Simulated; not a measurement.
The system is HgPt.

```
CELL_PARAMETERS angstrom
2.97100 0.00000 0.00000
0.00000 2.97100 0.00000
0.00000 0.00000 3.82500
ATOMIC_POSITIONS crystal
Hg 0.00000 0.00000 0.00000
Pt 0.50000 0.50000 0.50000
```

Base run:

```yaml
Program: an electronic-structure code
Functional: PBE
Potentials_or_basis: built-in PAW
Cutoff: "420 eV (not typed: the program's choice for these potentials)"
k_mesh: 9 × 9 × 7
Occupations: gaussian, width 0.02 eV
Spin: no spin polarisation
```

Its results: band gap on the k mesh none (metal or under the smearing width); pressure 12.0 GPa.

Q: The run is repeated on the same cell with these changes: functional from PBE to LDA; occupations from gaussian, width 0.02 eV to gaussian, width 0.1 eV. What comes out?

A: Band gap on the k mesh none (metal or under the smearing width); pressure -1.6 GPa.

Caveats: the PAW data sets come from PBE, with cores solved anew for the run's functional, which leaves a small shift of forces and pressure (some runs).

Wall times with 2 atoms in the input: PBE single point, 1.2 s; LDA single point, 1.3 s. They ran on 2 threads of Arm Neoverse V2. This isn't a like-for-like benchmark. The hosts were shared, so the times are rough. The program was a development build.
